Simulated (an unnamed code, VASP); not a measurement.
## One calculation of NaH, two programs

```
Na H
1.0
     0.00000    2.34555    2.34555
     2.34555    0.00000    2.34555
     2.34555    2.34555    0.00000
Na H
1 1
Direct
  0.00000 0.00000 0.00000
  0.50000 0.50000 0.50000
```

Alike in both runs: functional LDA; k mesh 8 × 8 × 8; occupations gaussian, width 0.02 eV; no spin polarisation.

The unnamed code relaxed the structure, and its values are those at the end. VASP's run is a single point on that final structure, the one shown.

|  | VASP | unnamed code |
| --- | --- | --- |
| version | VASP 6.6.1 | unnamed code |
| potentials or method | VASP PAW LDA potentials, release 64 (Na_pv, H) | scalar-relativistic, plane waves, PAW |
| plane-wave cutoff (eV) | 520 | 420 |
| valence electrons in the cell | 8 | 10 |

```tsv
	VASP	unnamed code	unnamed code less VASP
gap on the k mesh at the Fermi level (eV)	3.54	3.55	+0.002
least direct gap on the mesh (eV)	4.50	4.51	+0.005
pressure (GPa)	-0.1	0.0	+0.05
```

The two sets of potentials don't hold the same shells in valence.

A k mesh can miss the band edges. LDA gaps usually lie below the measured ones, often by a third to a half.

How long it took:

- unnamed code: 5.6 s of wall time on 1 thread of an Arm Neoverse N1, started by `dft run input.yaml --threads 1 --pin off --max-ram 1228MiB --backend cpu --events-out ev --progress --plain --runs-dir out`.

Each run was timed once on a host shared with other jobs, which can slow it. The unnamed code's time covers its whole relaxation, of 5 steps. The unnamed code was a development build.
